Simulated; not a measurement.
NaFeO2 (R-3m): majority and minority states

Geometry: a structure as deposited in COD (the entry's cell lengths or inner coordinates differ somewhat from later room-temperature determinations); nothing is relaxed.

Functional, mesh and filling: PBE, 10×10×10 k mesh, Fermi–Dirac smearing of 0.05 eV. LAPW is all-electron LAPW. Site moments are integrated in spheres about the atoms. DFT+U (Dudarev's form): U = 3.0 eV on Fe d.

The run was typed so:

```yaml
crystal:
  lattice:
    - [1.5093688722, 0.8714345246, 5.311356463]
    - [-1.5093688722, 0.8714345246, 5.311356463]
    - [0.0, -1.7428690493, 5.311356463]
  atoms:
    - { symbol: Na, position: [0.0, 0.0, 0.0] }
    - { symbol: Fe, position: [0.5, 0.5, 0.5], spin: 3.0 }
    - { symbol: O, position: [0.778, 0.778, 0.778] }
    - { symbol: O, position: [0.222, 0.222, 0.222] }
magnetization:
  spin_polarized: true
kpoints:
  mp_grid: { grid: [10, 10, 10] }
scf:
  occupations: { method: fermi_dirac, width: 0.05 }
hamiltonian:
  xc: pbe
  pseudopotentials: { kind: all_electron, lapw: { basis_error: 0.001 } }
  hubbard: { sites: [{ species: Fe, l: d, u_eff: 3 }] }
output:
  forces: true
  stress: true
  eigenvalues: true
  hubbard: { sites: [{ species: Fe, l: d }] }
  populations: true
  dos: { projected: true, de: 0.1, e_range: [-10, 8] }
```

Command: `dft run input.yaml --threads 2 --pin off --max-ram 6144MiB --backend cpu --events-out ev --progress --plain --runs-dir out`

Task: Give the density of states by spin, smoothed by a Gaussian of 0.15 eV.

Result: 
| E − E_F (eV) | majority (states/eV/cell) | minority (states/eV/cell) |
| --- | --- | --- |
| -7.00 | 2.78 | 0.15 |
| -6.60 | 2.49 | 0.69 |
| -6.20 | 0.92 | 1.18 |
| -5.80 | 0.38 | 1.92 |
| -5.40 | 0.61 | 1.54 |
| -5.00 | 1.13 | 1.37 |
| -4.60 | 1.12 | 0.80 |
| -4.20 | 1.55 | 1.39 |
| -3.80 | 1.34 | 1.72 |
| -3.40 | 1.52 | 1.09 |
| -3.00 | 1.28 | 0.99 |
| -2.60 | 0.82 | 1.04 |
| -2.20 | 0.06 | 1.00 |
| -1.80 | 0.67 | 0.07 |
| -1.40 | 1.69 | 0.00 |
| -1.00 | 1.12 | 0.00 |
| -0.60 | 1.42 | 0.00 |
| -0.20 | 0.10 | 0.00 |
| 0.20 | 0.00 | 0.16 |
| 0.60 | 0.00 | 2.24 |
| 1.00 | 0.00 | 2.43 |
| 1.40 | 0.00 | 2.61 |
| 1.80 | 0.00 | 0.28 |
| 2.20 | 0.03 | 1.66 |
| 2.60 | 0.06 | 1.71 |
| 3.00 | 0.10 | 1.22 |
| 3.40 | 0.17 | 0.24 |
| 3.80 | 0.23 | 0.14 |
| 4.20 | 0.27 | 0.21 |
Site moments (μB): Na1 0.01, Fe2 4.10, O3 0.32, O4 0.32. Cell moment 5.00 μB.

Löwdin populations of d and f shells (filled inner shells left out):

| shell | up | down |
| --- | --- | --- |
| Fe2 3d | 4.98 | 0.88 |

Further occupied bands lie below the window, the nearest with its top at -7.9 eV.

None of this fixes the real material's magnetic order: only patterns that fit the cell were computed, at zero temperature, with a functional that can overstate moments.

Cost: the run behind this (4 atoms in its input) took 33 s (wall time) on 2 threads of AMD EPYC 9R45 (Zen 5), with a peak memory of 1.3 GiB. The host was shared with other jobs. The program was a development build.
